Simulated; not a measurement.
# GaN: energy along a strain

GaN, F-43m, a = 4.548 Å. This isn't the usual stable structure of the compound. The program: PBE, PAW, 420 eV, Γ-centred 10×10×10 mesh on 2 atoms, Gaussian smearing 0.05 eV; no spin polarisation. Cell vectors (Å): 0.000 2.274 2.274; 2.274 0.000 2.274; 2.274 2.274 0.000. The cell is strained by x per cent times the pattern (0 0 1 0 0 0) in the order xx yy zz yz xz xy (engineering shears), with fractional coordinates held. y is the free energy over the start, V0 = 11.763 Å³/atom.

| x (%) | y (meV/atom) |
| --- | --- |
| -6.00 | 34.65 |
| -4.50 | 19.32 |
| -3.00 | 8.52 |
| -1.50 | 2.11 |
| 0.00 | 0.00 |
| 1.50 | 2.05 |
| 3.00 | 8.22 |
| 4.50 | 18.34 |
| 5.25 | ? |
| 6.00 | 32.32 |

Fit y = c2 x² + c3 x³ to the other rows, get the stiffness along the pattern, and predict the missing energy.

Least squares on the rows shown. y = 0.93006 x² − 0.0053939 x³. The clamped-ion stiffness p·C·p = 2 × 9.301 eV × 160.2 / 11.763 Å³ = 253 GPa, which is C33 in these axes (C11 of the cubic crystal). At x = 5.25 the fit asked for gives 24.85 meV/atom. The run gave 24.85 meV/atom, the same to the digits shown.

Cost: 10 runs of about 0.26 core-minutes in all, on Intel Xeon 6975P-C (Granite Rapids) (shared hosts).